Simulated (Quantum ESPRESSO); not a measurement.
GaAs in Quantum ESPRESSO: convergence with k mesh

The system is GaAs.

```
CELL_PARAMETERS angstrom
-2.47805 2.63170 1.48483
2.47805 -2.63170 1.48483
2.47805 2.63170 -1.48483
ATOMIC_POSITIONS crystal
As 0.93586 0.95746 0.99958
Ga 0.59668 0.09644 0.48032
```

The cell comes from a database or a generator and needn't be the stable form of this composition.

The cell isn't the ideal one: atoms moved at random, drawn with an rms of 0.15 Å.

```yaml
Program: Quantum ESPRESSO 7.5
Task: single point
Functional: PBE
Potentials_or_basis: SG15 PBE 1.2
Cutoff: 1197 eV
Density_cutoff: 4789 eV
k_mesh: 1 × 1 × 1
Occupations: cold, width 0.136 eV
Spin: no spin polarisation
```

These are the settings of the first run; the series varies k mesh, with any setting tied to it.

Hardware: 1 thread of Intel(R) Xeon(R) Platinum 8124M CPU @ 3.00GHz (Skylake/Cascade Lake), with other jobs on the host.

```
      k mesh  energy less the tightest run, at zero smearing (meV/atom)  pressure (GPa)  largest force (eV/Å)  gap on the mesh (eV)  SCF cycles  CPU time (s)  peak memory (GiB)
   1 × 1 × 1                                                    1108.69           25.27                 1.581                 5.779           9           1.9               0.06
   2 × 2 × 2                                                      -5.51            4.70                 0.549                 0.000          10           9.3               0.06
   3 × 3 × 3                                                     -95.11           -0.98                 0.179                 0.000           8            13               0.07
   4 × 4 × 4                                                     -42.86           -1.14                 0.249                 0.000           8            34               0.09
   5 × 5 × 5                                                      68.77            0.35                 0.276                 0.000           9            62               0.11
   6 × 6 × 6                                                      12.03            0.80                 0.365                 0.000           9           110               0.15
   7 × 7 × 7                                                     -26.43            0.38                 0.348                 0.000           9           170                0.2
   8 × 8 × 8                                                     -24.87            0.17                 0.310                 0.000           9           260               0.27
10 × 10 × 10                                                       0.00            0.26                 0.286                 0.000           9           550               0.48
```

Against the tightest run, the pressure stays within 0.1 GPa from 8 × 8 × 8 on; the gap on the mesh stays within 0.01 eV from 2 × 2 × 2 on. Not settled before the last step: the energy (to 1 meV/atom), the largest force (to 0.005 eV/Å). Meshes of other sizes hit other points, so gaps and Fermi surfaces needn't settle smoothly. The tightest run that finished is the yardstick and may itself not be fully converged.
